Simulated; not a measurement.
# TiPd: the effect of functional

TiPd:

```
Pd Ti
1.0
     2.83335    0.00000    0.00000
     0.00000    2.83335    0.00000
     0.00000    0.00000    3.89137
Pd Ti
1 1
Direct
  0.50000 0.50000 0.50000
  0.00000 0.00000 0.00000
```

The cell comes from a database or a generator and needn't be the stable form of this composition.

The cell isn't the ideal one: volume scaled by 1.02.

Alike in all runs:

- Program: an electronic-structure code
- Task: single point
- Potentials or basis: all-electron LAPW, scalar-relativistic
- Cutoff: 250 eV (chosen from the basis error)
- Basis error allowed: 0.001 eV/atom
- k mesh: 9 × 9 × 7
- Occupations: fermi-dirac, width 0.05 eV
- Spin: no spin polarisation

```tsv
functional	pressure (GPa)
LDA	-11.9
PBEsol	?
r2SCAN	-3.4
```

Q: What does the run with functional PBEsol give?

A: Pressure -7.0 GPa.

Runs at the PBE level aren't shown here.

Wall times with 2 atoms in the input: LDA single point, 20 s; r2SCAN single point, 25 s; PBEsol single point, 26 s. They ran on one thread of Intel Xeon at 2.7 GHz. Each time covers all that its run computed. The hosts were shared, and the program was a development build.
